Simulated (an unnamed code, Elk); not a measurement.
## PbF2: computed DOS

```
Pb F
1.0
     0.00000    2.96985    2.96985
     2.96985    0.00000    2.96985
     2.96985    2.96985    0.00000
Pb F
1 2
Direct
  0.00000 0.00000 0.00000
  0.25000 0.25000 0.25000
  0.75000 0.75000 0.75000
```

The conventional cell has a = 5.940 Å, b = 5.940 Å, c = 5.940 Å, α = 90.00°, β = 90.00°, γ = 90.00°. Pb (atom 1) is surrounded by 8 F at 2.57 Å. Around F (atom 2) lie 4 Pb at 2.57 Å.

The cell is COD entry 9014557, as deposited and not checked against the literature; nothing was relaxed.

Spin–orbit coupling is left out, though it moves levels of the heavy atoms by tenths of an eV or more.

The calculation used Elk 11.2.3 with local patches, DFT, PBE, all-electron APW+lo, Dirac cores, scalar-relativistic bands.

The runs use a Γ-centred 7×7×7 k mesh, Fermi–Dirac smearing of 0.0272 eV, R·Kmax = 8 on the mean sphere radius, lmax = 10, no spin polarisation; the unnamed code's LAPW agrees with Elk's plain run of this crystal within 0.15 eV in the gap (where the two part, Elk's levels and gaps are left out).

States per eV and cell, averaged over 0.4 eV, from -6.7 to 6.6 eV, with energies (bin centres) from the valence-band top; empty bins are left out. The partial columns, the largest 5 alone, are parts inside the muffin-tin spheres by angular momentum, or the part between the spheres (interstitial), summed over atoms of an element.

```csv
E (eV),total,F p,interstitial,Pb s,Pb p,F s
-6.6,0.44,0.11,0.12,0.21,0.00,0.00
-6.2,2.26,0.55,0.58,1.10,0.00,0.02
-5.8,1.70,0.38,0.43,0.86,0.00,0.03
-5.4,0.57,0.10,0.14,0.30,0.00,0.02
-5.0,0.19,0.02,0.05,0.11,0.00,0.01
-4.7,0.03,0.00,0.01,0.02,0.00,0.00
-3.9,0.19,0.13,0.05,0.00,0.01,0.00
-3.5,2.28,1.59,0.54,0.00,0.13,0.00
-3.1,4.54,3.29,0.97,0.00,0.22,0.01
-2.7,4.14,3.14,0.77,0.01,0.17,0.01
-2.3,3.66,2.94,0.57,0.01,0.09,0.01
-2.0,6.17,5.27,0.75,0.01,0.05,0.00
-1.6,4.82,4.22,0.52,0.01,0.01,0.00
-1.2,0.50,0.40,0.05,0.04,0.00,0.00
-0.8,0.57,0.39,0.06,0.11,0.00,0.01
-0.4,1.99,1.28,0.18,0.51,0.01,0.01
0.0,2.25,1.41,0.20,0.62,0.00,0.01
0.4,0.02,0.01,0.00,0.01,0.00,0.00
4.6,0.22,0.01,0.11,0.00,0.08,0.01
5.0,1.42,0.15,0.69,0.02,0.47,0.07
5.4,2.60,0.34,1.24,0.03,0.85,0.11
5.8,0.84,0.10,0.40,0.01,0.29,0.03
6.1,0.17,0.02,0.08,0.00,0.06,0.00
6.5,0.84,0.14,0.33,0.00,0.33,0.02
```

(1) Which of the resolved shells contributes most in the top eV of the valence band?

Answers

(1) F p, with 64 % of all states there; Pb s follows with 25 %.

Wall times with 3 atoms in the input: unnamed code, 24 s on one thread of Arm Neoverse V2. Some hosts were shared with other jobs. The unnamed code was a development build.
